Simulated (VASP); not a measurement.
Crystal: HfH2.

```
Hf H
1.0
    -1.73900    1.73900    2.18050
     1.73900   -1.73900    2.18050
     1.73900    1.73900   -2.18050
Hf H
1 2
Direct
  0.00221 0.99405 0.99438
  0.25057 0.74783 0.50630
  0.75275 0.25604 0.49880
```

The cell isn't the ideal one: atoms moved at random, drawn with an rms of 0.05 Å.

```yaml
Program: VASP 6.6.1
Task: relaxation of the atoms
Functional: PBEsol
Dispersion: D3
Potentials_or_basis: VASP PAW PBE potentials, release 64 (Hf_pv, H)
Cutoff: 520 eV
k_mesh: 8 × 8 × 8
Occupations: gaussian, width 0.05 eV
Spin: spin-orbit coupling, no magnetisation
```

At the start: pressure -9.4 GPa; volume 8.79 Å³/atom.

Problem. Where does the relaxation end?

Solution. Over 6 steps the energy falls by 2.3 meV/atom; space group I4/mmm (No. 139, to 0.05 Å).

The path:
```tsv
step	energy change (eV)	largest force (eV/Å)	pressure (GPa)
1	0.0000	0.2474	-9.45
2	-0.0030	0.1916	-9.52
3	-0.0065	0.0576	-9.57
4	-0.0065	0.0533	-9.57
5	-0.0067	0.0354	-9.57
6	-0.0068	0.0046	-9.57
```

Final structure:
```yaml
crystal:
  lattice:
    - [-1.73900, 1.73900, 2.18050]
    - [1.73900, -1.73900, 2.18050]
    - [1.73900, 1.73900, -2.18050]
  atoms:
    - { symbol: Hf, position: [0.00221, 0.99405, 0.99438] }
    - { symbol: H, position: [0.25197, 0.74411, 0.49433] }
    - { symbol: H, position: [0.75246, 0.24427, 0.49470] }
```

Caveat: the PAW data sets were made with another functional, which shifts forces and pressure a little.

Run time: the PBEsol+D3 relaxation with spin-orbit coupling behind this (3 atoms in its input) took 6.3 min on one MPI rank of Intel Xeon 6975P-C (Granite Rapids). Launch command: `mpirun -np 1 vasp_ncl > vasp.out`. The host was shared with other jobs, which can slow a run.
